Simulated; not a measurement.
## Elastic constants of YOF: input and output

Method: DFT PBE, scalar-relativistic, plane waves, PAW.

Launched with:
```bash
dft run input.yaml --threads 2 --pin off --max-ram 7168MiB --backend cpu --events-out ev --progress --plain --runs-dir out
```

Input (bare energies are in eV):
```yaml
crystal:
  lattice:
    - [1.9097791528, 1.102611508, 6.3697853522]
    - [-1.9097791528, 1.102611508, 6.3697853522]
    - [0.0, -2.205223016, 6.3697853522]
  atoms:
    - { symbol: "Y", position: [0.2408191107, 0.2408191107, 0.2408191107] }
    - { symbol: "Y", position: [0.7591808893, 0.7591808893, 0.7591808893] }
    - { symbol: O, position: [0.121809048, 0.121809048, 0.121809048] }
    - { symbol: O, position: [0.878190952, 0.878190952, 0.878190952] }
    - { symbol: F, position: [0.3700805382, 0.3700805382, 0.3700805382] }
    - { symbol: F, position: [0.6299194618, 0.6299194618, 0.6299194618] }
basis:
  ecutwfc: 420
kpoints:
  mp_grid: { grid: [6, 6, 6] }
hamiltonian:
  xc: pbe
scf:
  occupations: { method: fixed }
output:
  forces: true
  stress: true
  eigenvalues: true
elastic:
  mode: relaxed_ion
  stencil: two_point
```

From the output:
```
--- Elastic constants: 3 strain directions × 2 members + reference (group order 12) ---
  dense FFT box of the reference and of every strained cell: 48×48×48
  strains applied: 11, 33, 23; error gains: componentwise 1.00 (the most a stress slope's error grows in a printed constant), spectral 1.41 (1 for all six strains in a standard setting)
  C = ∂σ_k/∂η_j (tension-positive GPa; Voigt order 11 22 33 23 13 12):
       218.233     92.880     91.271     26.272      0.000     -0.000
        92.880    218.233     91.271    -26.272     -0.000     -0.000
        91.329     91.329    179.654     -0.000      0.000     -0.000
        26.228    -26.228      0.000     76.045     -0.000      0.000
         0.000     -0.000      0.000     -0.000     76.045     26.228
        -0.000      0.000     -0.000      0.000     26.272     62.676
  reference stress σ⁰ (GPa):      0.000      0.000     -0.001     -0.000     -0.000     -0.000
  C* (energy form; C + prestress term) asymmetry max|C*_kj − C*_jk| = 5.587e-2 GPa — a small one proves nothing (zero by symmetry where the batch's group is 432, −43m or m−3m); a large one is finite-difference/SCF noise where every solve ...
  moduli (Voigt/Reuss/Hill, GPa): K = 129.68/128.50/129.09   G = 65.66/56.89/61.28   E = 158.72   ν = 0.295
  mechanically stable: yes (min eigenvalue of sym C = 42.27 GPa)
  strain η (Voigt 11):  stress-route row diagonal C_11 = 218.23 GPa, energy-path curvature d²(F+E_count+ΔE)/dδ²/Ω₀ = 217.72 GPa
         δ    σ_11 (GPa) F (eV) n_scf n_hpsi n_pw
    -2.000e-3      -0.4385      -10461.6762376      10   39583   1589   relax 6 steps, max|allowed force component| 3.29e-5 eV/Å
     2.000e-3       0.4344      -10461.6764118      10   38522   1597   relax 4 steps, max|allowed force component| 9.41e-6 eV/Å
  strain η (Voigt 33):  stress-route row diagonal C_33 = 179.65 GPa, energy-path curvature d²(F+E_count+ΔE)/dδ²/Ω₀ = 178.51 GPa
         δ    σ_33 (GPa) F (eV) n_scf n_hpsi n_pw
    -2.000e-3      -0.3641      -10461.6762830      10   18631   1586   relax 5 steps, max|allowed force component| 1.14e-5 eV/Å
     2.000e-3       0.3546      -10461.6763837      10   18725   1597   relax 3 steps, max|allowed force component| 7.28e-6 eV/Å
  strain η (Voigt 23):  stress-route row diagonal C_44 = 76.04 GPa, energy-path curvature d²(F+E_count+ΔE)/dδ²/Ω₀ = 75.77 GPa
         δ    σ_23 (GPa) F (eV) n_scf n_hpsi n_pw
    -2.000e-3      -0.1522      -10461.6764642      10   39722   1595   relax 7 steps, max|allowed force component| 2.93e-6 eV/Å
     2.000e-3       0.1520      -10461.6764731      10   39555   1593   relax 5 steps, max|allowed force component| 2.27e-5 eV/Å
```

It took 46 s on 2 threads of AMD EPYC 9R45 96-Core Processor (Zen 5), on a shared host, peak memory 0.61 GiB.